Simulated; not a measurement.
**ScCu: biaxial strain in the a-b plane**

One table from this session's results is given with a row withheld; the runs are named, their logs left out.

Program: an electronic-structure code. Level of theory: DFT PBE, scalar-relativistic, plane waves, PAW. These are calculated values, not measurements.

2 further runs of the same task are left out: 2 set aside as unsound or not needed.

## The structure to begin with

It takes space group Pm-3m (No. 221, cubic). Conventional cell: a = 3.259 Å, b = 3.259 Å, c = 3.259 Å, α = 90.00°, β = 90.00°, γ = 90.00°. Around Sc (site symmetry m-3m) lie 8 Cu at 2.82 Å. Cu (site symmetry m-3m) has 8 Sc at 2.82 Å as nearest neighbours.

Coordinates:

```
Sc Cu
1.0
     3.25868    0.00000    0.00000
     0.00000    3.25868    0.00000
     0.00000    0.00000    3.25868
Sc Cu
1 1
Direct
  0.50000 0.50000 0.50000
  0.00000 0.00000 0.00000
```

It is the result of an earlier relaxation at this level (volume 17.30 Å³/atom; gap on the mesh: none (metal)).

The unstrained cell comes from an earlier run at this level (2 atoms, E(σ→0) -8761.5529 eV, gap none (metal)).

The first run:

Contents of input.yaml:

```yaml
crystal:
  lattice:
    - [3.2260889943, 0.0, 0.0]
    - [0.0, 3.2260889943, 0.0]
    - [0.0, 0.0, 3.2782278064]
  atoms:
    - { symbol: Sc, position: [0.5, 0.5, 0.5] }
    - { symbol: Cu, position: [0.0, 0.0, 0.0] }
basis:
  ecutwfc: 420
kpoints:
  mp_grid: { grid: [14, 14, 14] }
hamiltonian:
  xc: pbe
scf:
  occupations: { method: gaussian, width: 0.1 }
output:
  forces: true
  stress: true
  eigenvalues: true
relax:
  adjacent_minimum: "off"
  f_tol: 0.008
  max_steps: 40
  cell: { stress_tol: 0.05, fix: [a, b, gamma] }
```

Steps of the session up to this table: Strain -1.0 %; The cell strained by +1.0 %; Strain -2.0 %; The cell strained by +2.0 %; The cell strained by -3.0 %; The cell strained by +3.0 %.

One of the session's tables, all rows but one given; the rest of the session is left out.

Lengths are those of the vectors of the cell that was run; stresses in GPa:

```
strain (%)  ΔE (meV/atom)  a (Å)  b (Å)  c (Å)
      -3.0           12.7  3.161  3.161  3.368
      -2.0            5.6  3.194  3.194  3.330
      -1.0              ?      ?      ?      ?
      +0.0            0.0  3.259  3.259  3.259
      +1.0            1.3  3.291  3.291  3.224
      +2.0            5.2  3.324  3.324  3.194
      +3.0           12.1  3.356  3.356  3.168
```

Q: Estimate the row for strain (%) = -1.0 from the others.

Worked estimate for «ΔE (meV/atom)». A straight line through the neighbours (-2.0, 5.6) and (0.0, 0.0) gives 5.6 + (0.0 − 5.6) × (-1.0 + 2.0) / (0.0 + 2.0) = 2.8; a parabola fitted to 4 rows on both sides gives 1.4.

The run gave: ΔE (meV/atom): 1.3; a (Å): 3.226; b (Å): 3.226; c (Å): 3.294. In «ΔE (meV/atom)» the line misses by +1.5 and the parabola by +0.1.

ΔE is over the unstrained cell. Stress in GPa, positive in compression, on the Cartesian axes of the input. 

Wall-clock times with 2 atoms in the input: PBE single point, 3.5 s; PBE cell relaxation (7 runs), 23 to 39 s each. They ran on one thread of Arm Neoverse V1 (where recorded). Each time covers all that its run computed. Some hosts were shared with other jobs. The program was a development build.
